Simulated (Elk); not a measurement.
Runs of Elk 11.2.3 (patched build) on W2C. It takes space group P-3m1 (No. 164, trigonal). The conventional cell has a = 3.070 Å, b = 3.070 Å, c = 4.678 Å, α = 90.00°, β = 90.00°, γ = 120.00°. Around W (site symmetry 3m) lie 3 C at 2.13 Å. C (site symmetry -3m) has 6 W at 2.13 Å as nearest neighbours. The cell comes from a database or a generator and needn't be the stable form of this composition.

```tsv
level	V0 of scaled cells (Å³/atom)	B0 (GPa)
PBEsol+D3(BJ)	12.12	373
PBEsol+D4	(c)	366
PBEsol	(a)	356
PBEsol+D3	(b)	368
```

Alike in all rows: task equation of state; potentials or basis APW+lo converged; no spin polarisation; cell as given; k mesh 7 × 7 × 4; smearing fermi-dirac 0.05 eV; rgkmax 10.

Estimate the missing entries.

(a) 12.36; (b) 12.17; (c) 12.23.

Caveats: the cell was scaled at fixed shape and fractional positions, which overstates the stiffness of a crystal with free parameters, most of all of layers and chains.

The PBEsol+D3(BJ) equation of state behind this (3 atoms in its input) needed 14 min on 4 threads of Arm Neoverse N1. The host was shared with other jobs, which can slow a run.
